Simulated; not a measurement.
Crystal: MnO.

```
Mn O
1.0
     0.00000    2.22391    2.22391
     2.22391    0.00000    2.22391
     2.22391    2.22391    0.00000
Mn O
1 1
Direct
  0.00000 0.00000 0.00000
  0.50000 0.50000 0.50000
```

The cell is a database's computed one.

Base run:

- Program: an electronic-structure code
- Functional: PBE
- Potentials or basis: all-electron LAPW, scalar-relativistic
- Cutoff: 324 eV (chosen from the basis error)
- Basis error allowed: 0.001 eV/atom
- k mesh: 10 × 10 × 10
- Occupations: fermi-dirac, width 0.05 eV
- Spin: collinear spin, ferromagnetic start
- Starting moments: [4.0, 0.0] μB
- Fixed moment: 4 μB

Its results: pressure -12.8 GPa; site moments Mn +3.76; O +0.09 μB.

Q: After a change of settings the same cell gave: pressure -29.4 GPa; site moments Mn +1.98; O -0.02 μB. Which change was it?
A. fixed moment from 4 μB to 4.8 μB; moments at the start from [4.0, 0.0] to [4.8, 0.0]
B. fixed moment from 4 μB to 1 μB; moments at the start from [4.0, 0.0] to [1.0, 0.0]
C. fixed moment from 4 μB to 3 μB; moments at the start from [4.0, 0.0] to [3.0, 0.0]
D. fixed moment from 4 μB to 2 μB; moments at the start from [4.0, 0.0] to [2.0, 0.0]

A: D.

Caveats: the total moment is fixed, so each spin has its own Fermi level; the pressure on the cell as given is tens of GPa (some runs).

Cost: 5 timed runs behind this (PBE single point; inputs of 2 atoms) needed 8.8 to 33 s of wall time each (median 14 s), on 2 threads of Arm Neoverse V1. Launch command: `dft run input.yaml --threads 2 --pin off --max-ram 6144MiB --backend cpu --events-out ev --progress --plain --runs-dir out`. The hosts were shared, and the program was a development build.
